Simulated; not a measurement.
# Field gradients of Cs2LiFeC6N6 from run to run

Cell of run 1: a COD entry.

Space group Fm-3m (No. 225); a = 10.5710 Å.

```
site  Wyckoff  site symmetry       x       y       z
  Cs       8c           -43m  0.2500  0.2500  0.2500
  Li       4b           m-3m  0.5000  0.5000  0.5000
  Fe       4a           m-3m  0.0000  0.0000  0.0000
   C      24e           4m.m  0.1823  0.5000  0.5000
   N      24e           4m.m  0.2907  0.5000  0.5000
```

One atom of each set is listed; the run and its k-mesh use a cell of 16 atoms with edges of 7.47, 7.47, 7.47 Å.

Relaxed positions (PBE, cell held):

Cs (0.2500, 0.2500, 0.2500)
Li (0.5000, 0.5000, 0.5000)
Fe (0.0000, 0.0000, 0.0000)
C (0.1800, 0.5000, 0.5000)
N (0.2910, 0.5000, 0.5000)

All runs are DFT with the program (plane waves and PAW, scalar-relativistic unless spin–orbit coupling is named, Γ-centred meshes, Fermi–Dirac smearing where given) in this cell. Start moments of run 1 as typed (μB): 3 on each Fe, none on the rest.

Run 1: PBE, with a start moment, atoms as given; 420 eV, 6×6×6 k-points, smearing 0.05 eV.
Run 2: PBE, with a start moment, atoms relaxed; 420 eV, 6×6×6 k-points, smearing 0.05 eV.
Run 3: r2SCAN, with a start moment, at the relaxed atoms; 500 eV, 6×6×6 k-points, smearing 0.05 eV.
Run 4: PBE, gradients read without the response of the cores, with a start moment, at the relaxed atoms; 420 eV, 6×6×6 k-points, smearing 0.05 eV.

Problem. What does each run give, and what moves the gradients most?

Solution. 

| run | C V_zz (η) | N V_zz (η) | absolute moment (μB) |
| --- | --- | --- | --- |
| 1 | -5.25 (0.00) | -8.18 (0.00) | 1.3 |
| 2 | -5.14 (0.00) | -7.58 (0.00) | 1.3 |
| 3 | -5.59 (0.00) | -7.91 (0.00) | 1.4 |
| 4 | -5.08 (0.00) | -7.58 (0.00) | 1.3 |

V_zz in 10²¹ V/m²; 2 of the 5 sets of like atoms are followed. Against run 1, the gradient tensors on these sites move by at most 0.60 in run 2 (N), 0.34 in run 3 (C), 0.60 in run 4 (N). Taken one at a time, the positions of the atoms (as given or relaxed) move the tensors on these sites by up to 0.60 (largest principal value of the change, on N), the functional (r2SCAN with its higher cutoff) by 0.45 (C), the response of the cores by 0.06 (C). Without a gap such differences can lie within the error of the k-mesh, so this order isn't firm.

Semilocal functionals can leave a metal where correlation in the d or f shell opens a gap in the real compound, and that would change the values at and beside Fe. The database entry as given showed forces above 3 eV/Å or a pressure above 30 GPa, though relaxing it moves no atom far. The magnetic order is the one that the run reached from its start moments, not necessarily the measured one. For runs 1, 2, 3, 4: All moments are parallel here, as the start or the cell imposes; many such compounds order antiparallel, where fields and spin densities carried over to other atoms largely cancel. In run 3 the program didn't check the stability of the electronic state in full, so a lower one may lie near. In runs 1, 2, 3, 4 there is no gap above 0.1 eV, so the gradients can move by 10 % or more with the k-mesh. In runs 1, 3 the atoms aren't at the calculated equilibrium (largest force 3.4, 0.89 eV/Å). The run lost most of its start moments on Fe; a state with other moments may lie lower.

Time and hardware: 4 timed runs behind this (inputs of 16 atoms) needed 72 s to 5.8 min of wall time each, on one thread of Arm Neoverse V2. Launch command: `dft run input.yaml --threads 1 --pin off --max-ram 3072MiB --backend cpu --events-out ev --progress --plain --runs-dir out`. The hosts were shared, and the program was a development build.
